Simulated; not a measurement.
**FeO (Wuestite): the effect of target pressure**

The system is FeO (Wuestite).

```
Fe O
1.0
     0.00000    2.15540    2.15540
     2.15540    0.00000    2.15540
     2.15540    2.15540    0.00000
Fe O
1 1
Direct
  0.00000 0.00000 0.00000
  0.50000 0.50000 0.50000
```

Alike in all runs:

| Item | Value |
| --- | --- |
| Program | unnamed code |
| Task | relaxation of cell and atoms |
| Functional | PBEsol |
| Potentials or basis | all-electron LAPW, scalar-relativistic |
| Basis error allowed | 0.001 eV/atom |
| k mesh | 11 × 11 × 11 |
| Occupations | fermi-dirac, width 0.05 eV |
| Spin | collinear spin, ferromagnetic start |
| Starting moments | [3.0, 0.0] μB |

Each run relaxes the cell or the atoms first.

One run gave: relaxed volume 8.75 Å³/atom; moment 3.85 μB. Which target pressure did it use?
A. 30 GPa
B. 10 GPa
C. 20 GPa
D. 0 GPa
E. 5 GPa

C.

```csv
target pressure,relaxed volume (Å³/atom),moment (μB)
0 GPa,9.57,4.00
5 GPa,9.35,4.00
10 GPa,9.15,3.98
20 GPa,8.75,3.85
30 GPa,8.40,3.68
```

Caveats: a cell with one magnetic atom can't hold antiferromagnetic order, which such compounds often take; the volume moved by over 15 % (some runs).

Time and hardware: 5 timed runs behind this (PBEsol cell relaxation; inputs of 2 atoms) took 31 to 43 s of wall time each (median 36 s), on 2 threads of Arm Neoverse V1. Launch command: `dft run input.yaml --threads 2 --pin off --max-ram 6144MiB --backend cpu --events-out ev --progress --plain --runs-dir out`. The hosts were shared, and the program was a development build.
